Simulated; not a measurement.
A 2-atom cell of BeS started from a crystallographic database, relaxed with r2SCAN, was run under altered settings. All numbers are computed, without spin polarisation but where a row says otherwise.

```xyz
2
Lattice="0.0000 2.4343 2.4343 2.4343 0.0000 2.4343 2.4343 2.4343 0.0000" Properties=species:S:1:pos:R:3 pbc="T T T"
Be    0.0000    0.0000    0.0000
S     1.2172    1.2172    1.2172
```

The base run's other keys:
```yaml
kpoints:
  mp_grid: { grid: [4, 4, 4] }
hamiltonian:
  xc: hse06
scf:
  occupations: { method: fixed }
  n_extra_bands: 4
```

It takes 9 iterations with 537 plane waves at 420 eV and 8 k points, and leaves a mean stress of -0.44 GPa. The gap over this mesh is 4.092 eV. It ran on 4 threads of Arm Neoverse V1 (shared host).

Outcomes, with energy and stress as changes against the base:
```tsv
setting	outcome	ΔF (meV/atom)	Δ mean stress (GPa)	gap on the mesh (eV)	iterations	wall time
PBE hybrid, exx coeff 1.5, omega 0.1 1/Å	refused	–	–	–	–	0.01 s
PBE hybrid, exx coeff 0.1, unscreened	converged	–	+0.8	3.793	9	1.8 s
PBE hybrid, exx coeff 0.35, unscreened	converged	–	-0.6	5.506	11	1.9 s
PBE hybrid, exx coeff 0.1, omega 0.3 1/Å	converged	–	+0.9	3.423	9	1.9 s
scf.occupations: cold 0.05	converged	0.0	0.0	4.092	9	2 s
scf.occupations: cold 0.2	converged	0.0	0.0	4.092	9	2 s
```
A dash marks a value that wasn't obtained or can't be compared. Stress is positive in compression. The base took 2 s.

- PBE hybrid, exx coeff 1.5, omega 0.1 1/Å. It is rejected at once. Error: invalid value for `hamiltonian.xc.exx.coeff`: must be finite and in (0, 1]; got 1.5
- PBE hybrid, exx coeff 0.1, unscreened. That is 10 % exact exchange, at all ranges, against HSE06's 25 % screened at 0.208 1/Å. The mean stress moves by +0.8 GPa and the gap on the mesh by -0.299 eV (to 3.793). Totals of different functionals aren't comparable.
- PBE hybrid, exx coeff 0.35, unscreened. That is 35 % exact exchange, at all ranges, against HSE06's 25 % screened at 0.208 1/Å. The mean stress moves by -0.6 GPa and the gap on the mesh by +1.413 eV (to 5.506). Totals of different functionals aren't comparable.
- PBE hybrid, exx coeff 0.1, omega 0.3 1/Å. That is 10 % exact exchange, screened with ω = 0.3 1/Å, against HSE06's 25 % screened at 0.208 1/Å. The mean stress moves by +0.9 GPa and the gap on the mesh by -0.669 eV (to 3.423). Totals of different functionals aren't comparable.

Within 1 meV an atom, 0.1 GPa and 0.005 eV of the base stay: scf.occupations: cold 0.05; scf.occupations: cold 0.2.

The program warns that its thresholds are loose for a hybrid's stress.

The meshes of the hybrids are coarse, so their gaps aren't converged to the digits shown.
